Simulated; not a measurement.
SiO2: a film clamped to a substrate

These are results of an electronic-structure code, DFT PBE, scalar-relativistic, plane waves, PAW, not measurements. Settings: plane waves to 420 eV, k-mesh 6×6×4 (Γ-centred), Gaussian smearing 0.05 eV. No spin polarisation. Energies are free energies at this smearing, counted from the undisturbed cell; pressure is positive in compression.

The starting cell (relaxed at this level):

```
Si O
1.0
     5.02014    0.00000    0.00000
    -2.51007    4.34757    0.00000
     0.00000    0.00000    5.50896
Si O
3 6
Direct
  0.47651 0.00000 0.33333
  0.00000 0.47651 0.66667
  0.52349 0.52349 0.00000
  0.41446 0.25578 0.20544
  0.74422 0.15869 0.53877
  0.84131 0.58554 0.87211
  0.25578 0.41446 0.79456
  0.15869 0.74422 0.46123
  0.58554 0.84131 0.12789
```

The cell (9 atoms, V0 = 120.24 Å³) is strained by p along both x and y and by q along z, fractional coordinates fixed. τp = (1/V0) ∂E/∂p = (σxx + σyy)(1 + p)(1 + q) and τq = (1/V0) ∂E/∂q = σzz(1 + p)², with tension positive.

| p | q | ΔE (meV/atom) | τp (GPa) | τq (GPa) |
| --- | --- | --- | --- | --- |
| 0.000 | 0.000 | 0.00 | -0.07 | -0.03 |
| -0.025 | 0.000 | 21.69 | -21.25 | -7.71 |
| 0.025 | 0.000 | 19.20 | 18.02 | 6.47 |
| 0.000 | -0.025 | 6.97 | -7.51 | -6.70 |
| 0.000 | 0.025 | 6.51 | 6.64 | 6.15 |

Task: Get the second derivatives of the energy density.

Result: Central differences give A = ∂τp/∂p = 786 GPa (C11 + C22 + 2 C12), C = ∂τq/∂q = 257 GPa (C33) and the cross term B = ∂τq/∂p = 284 GPa (C13 + C23); ∂τp/∂q = 283 GPa must equal B, and any difference shows higher-order terms. The ions are clamped.

Task: A film of this crystal grows with z along the normal on a substrate that imposes p. How does its thickness respond, and what does the misfit cost?

Result: Count p and q from the stress-free cell. A free surface needs τq = 0, so q = −(B/C) p = -1.10 p. The energy density left is (A − B²/C) p²/2 = M p², with the biaxial modulus M = 236 GPa; a misfit of 1 % costs 1.97 meV/atom, against 3.27 meV/atom if the thickness were held.

Forces appear on the atoms along this scan, and letting them relax would lower the energy and soften the response.

Cost: 25 runs of about 6.8 core-minutes in all, on Intel Xeon Processor @ 2.50GHz (Skylake/Cascade Lake) (shared hosts).

Letting the thickness adjust lowers the cost of a 1 % misfit from 3.27 to 1.97 meV/atom, because in-plane and normal strain are strongly coupled. With fractional coordinates fixed, the stiff Si–O bonds must change length. Most of them run obliquely to the axes, so a contraction along z partly undoes the stretching imposed in the plane. Compression costs more than equal extension in both directions, as expected from the steep short-range repulsion within these bonds.

The structure is that of α-quartz, which is known to be far more compliant and to have a much weaker coupling between the basal plane and the c axis. Real quartz accommodates strain largely by rotating nearly rigid SiO4 tetrahedra and bending the Si–O–Si bridges, the soft route that the fixed coordinates block. The thickness response of -1.10 p therefore describes the bond network under homogeneous deformation, not a real quartz film. Internal relaxation should change the ratio B/C as well as the overall stiffness, so the predicted thinning can't be corrected by simply rescaling the moduli.
